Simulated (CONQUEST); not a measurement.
# Pb under changes of volume

One of the cells (30.323 Å³/atom); the others are scaled copies at fixed shape and fractional positions:

```xyz
2
Lattice="3.5002 0.0000 0.0000 0.0000 3.5002 0.0000 0.0000 0.0000 4.9500" Properties=species:S:1:pos:R:3 pbc="T T T"
Pb    0.0000    0.0000    0.0000
Pb    1.7501    1.7501    2.4750
```

```yaml
Program: CONQUEST 1.3
Functional: PBEsol
Potentials_or_basis: PseudoDojo NC PBEsol, DZP, grid of 36 × 36 × 48 points
k_mesh: 8 × 8 × 6
Occupations: fermi-dirac, width 0.05 eV
Spin: no spin polarisation
```

```csv
volume (Å³/atom),energy over the lowest point (meV/atom),pressure (GPa)
28.503,?,?
29.110,7.49,2.2
29.716,1.65,0.9
30.323,0.00,0.2
30.929,0.33,-0.5
31.535,4.17,-1.4
32.142,11.27,-2.2
```

**Question.** What does the run at 28.503 Å³/atom give?

**Answer.** Energy over the lowest point 18.27 meV/atom; pressure 3.7 GPa.

Worked out: A Birch-Murnaghan fit of order 3 (a polynomial in V^(-2/3)) to the other rows has its minimum at 30.47 Å³/atom with B0 = V·E''(V) = 41 GPa (rough, since the energies scatter). It gives 15.93 meV/atom at 28.503 Å³/atom, against the run's 18.27, and -dE/dV = 2.7 GPa, against 3.7.

Energies are extrapolated to zero smearing.

Caveats: the basis of atomic orbitals isn't converged, which shifts pressures, moduli and gaps; the run breaks the cell's symmetry a little (some runs).

Timing: 7 timed runs behind this (PBEsol equation of state) took 28 to 34 s of wall time each (median 31 s), on one thread of Intel Xeon Platinum 8488C (Sapphire Rapids). Launch command: `OMP_NUM_THREADS=1 Conquest`. The hosts were shared with other jobs, which can slow a run.
